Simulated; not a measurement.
# MnPt3

**What was measured.** A cell as deposited of cubic MnPt3 (space group Pm-3m), temperature not stated, from the Crystallography Open Database (1983), has a = 3.900 Å and 14.83 Å³/atom.

Computed with an electronic-structure code (plane waves, PAW, 500 eV cutoff): r²SCAN, scalar-relativistic, collinear spin, 8×8×8 k-mesh, Gaussian smearing of 0.05 eV. The datasets are the program's generated set soft_2.

```
Mn Pt
1.0
     3.90704    0.00000    0.00000
     0.00000    3.90704    0.00000
     0.00000    0.00000    3.90704
Mn Pt
1 3
Direct
  0.00000 0.00000 0.00000
  0.00000 0.50000 0.50000
  0.50000 0.00000 0.50000
  0.50000 0.50000 0.00000
```

The chain of runs began from a cell as deposited in COD, expanded in volume.

Magnetic state: ferromagnetic, site spin moments Mn 4.05; Pt 0.12 μB.

The cell above was scaled in volume, its shape and atoms being fixed by the lattice's symmetry. Energies are counted from the cell above.

Cell and atoms are those of this level's equilibrium.

```json
{"V (Å³/atom)": "14.314", "ΔE (meV/atom)": "18.06", "P from the stress (GPa)": "10.28"}
{"V (Å³/atom)": "14.612", "ΔE (meV/atom)": "4.21", "P from the stress (GPa)": "4.76"}
{"V (Å³/atom)": "14.910", "ΔE (meV/atom)": "0.00", "P from the stress (GPa)": "-0.03"}
{"V (Å³/atom)": "15.208", "ΔE (meV/atom)": "4.10", "P from the stress (GPa)": "-4.12"}
{"V (Å³/atom)": "15.507", "ΔE (meV/atom)": "15.29", "P from the stress (GPa)": "-7.78"}
{"V (Å³/atom)": "15.954", "ΔE (meV/atom)": "43.74", "P from the stress (GPa)": "-12.32"}
```

Problem. Do the energies and the pressures agree? Compare −ΔE/ΔV between neighbouring points (1 meV/Å³ = 0.1602 GPa) with the mean of their pressures.

Solution. 
```tsv
interval (Å³/atom)	−ΔE/ΔV (GPa)	mean P (GPa)
14.31 to 14.61	7.4	7.5
14.61 to 14.91	2.3	2.4
14.91 to 15.21	-2.2	-2.1
15.21 to 15.51	-6.0	-6.0
15.51 to 15.95	-10.2	-10.1
```
They differ by 0.14 GPa at most.

Problem. What do the two routes give for V0, B0 and B0′?

Solution. A third-order Birch–Murnaghan fit of the energies: V0 = 14.91 Å³/atom, B0 = 223 GPa, B0′ = 6.0. A polynomial of P in ln V, with B = −dP/d ln V at P = 0: V0 = 14.91 Å³/atom, B0 = 222 GPa, B0′ = 6.1.

The largest spin moment goes from 3.97 to 4.20 μB along the curve.

B0·V0 = 223.3 GPa × 14.91 Å³ = 20.77 eV/atom sets the scale: near the minimum ΔE ≈ ½ B0 V0 x², with x = V/V0 − 1, and a pressure of 2.2 GPa squeezes the volume by about 1 %. At the ends of the curve: x = −4.0 % predicts 16.4 meV/atom and the run gives 18.1; x = +7.0 % predicts 51.3 meV/atom and the run gives 43.7. The lopsidedness is anharmonic: atoms resist being pushed together more than being pulled apart.

The moment grows with the volume: wider spacing narrows the bands, and exchange then polarises them more fully.

**Comparison.** The computed cell (3.907 Å, 14.91 Å³/atom) differs from the database's by +0.5 % in volume, about +0.2 % in length. Agreement this close is partly luck: the calculation is for a static lattice, the crystal has zero-point motion and thermal expansion.

For elements this heavy, spin–orbit coupling would shift levels and gaps; it isn't included here. The run wasn't fully tested for a lower electronic state. Site moments are of spin, integrated over atomic spheres. Only parallel moments were tried, so the real magnetic order may be another. The run is a metal.

The moment on Mn changes only from 3.97 to 4.20 μB over the whole volume range, so compression weakens the magnetism without collapsing it, and the equation of state stays smooth. This is the behaviour of a robust local moment: the Mn majority d states are nearly full and the minority ones mostly empty, so broadening the bands transfers little charge between the spins. In the ordered structure each Mn has only Pt as nearest neighbours, which removes the short Mn–Mn contacts that tend to favour antiparallel coupling. The small moment on Pt is probably induced by hybridisation of its 5d states with Mn 3d, and the parallel alignment fits the ferromagnetism known for the ordered alloy. The high bulk modulus is in keeping with strong d bonding in a Pt-rich lattice, while the growth of the moment on expansion may add some softening at large volume. These results describe perfect chemical order; antisite Mn would create close Mn–Mn pairs and could alter the magnetism considerably.

Timing: 6 of the runs behind this (inputs of 4 atoms) took 11 to 28 s of wall time each (median 12 s), on 4 threads of Arm Neoverse V2. Launch command: `dft run input.yaml --threads 4 --pin off --max-ram 7168MiB --backend cpu --events-out ev --progress --plain --runs-dir out`. The hosts were shared, so the times are rough. The program was a development build.
